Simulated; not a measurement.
Li3BrO (Pm-3m)

Level of theory: DFT r2SCAN, scalar-relativistic, plane waves, PAW.

Cutoff 500 eV; k points 6×6×6 on the computed 5-atom cell (Γ-centred); Gaussian smearing, width 0.02 eV; no spin polarisation.

The structure is relaxed at this level of theory with its symmetry kept. Whether it is the stable form of this composition wasn't checked.

```
CELL_PARAMETERS angstrom
3.95284 0.00000 0.00000
0.00000 3.95284 0.00000
0.00000 0.00000 3.95284
ATOMIC_POSITIONS crystal
Li 0.50000 0.00000 0.00000
Li 0.00000 0.50000 0.00000
Li 0.00000 0.00000 0.50000
Br 0.50000 0.50000 0.50000
O 0.00000 0.00000 0.00000
```

- Space group: Pm-3m (No. 221)
- Volume per atom: 12.35 Å³
- Formation energy from the elements' standard states (Br, Hg as crystals; uncorrected): -1.846 eV/atom
- Generalised Kohn–Sham band gap: 5.17 eV, direct at M
- Löwdin character of the top 1 eV of the valence band: O 2p 83 %, Br 4p 11 %
- Electron masses at the edge by Cartesian direction of the standard setting (m_e; degenerate bands sorted by energy; no spin-orbit coupling): x: 0.21; y: 0.75; z: 0.75
- Hole masses at the edge by Cartesian direction of the standard setting (m_e; degenerate bands sorted by energy; no spin-orbit coupling): x: 1.2, 1.2; y: 1.5, 0.82; z: 1.5, 0.82
- Bulk modulus: 53 GPa
- Its pressure derivative: 4.1
- Bader charges (e): Li (3 in the cell) 0.89, Br (1 in the cell) -0.95, O (1 in the cell) -1.73

Timing: 10 of the runs behind this needed 3.6 to 36 s of wall time each (median 5.5 s), on one thread (processor not recorded). Among them: r2SCAN single point (5 runs), 3.6 to 36 s each; r2SCAN cell relaxation, 18 s. Each time covers all that its run computed. The program was a development build.
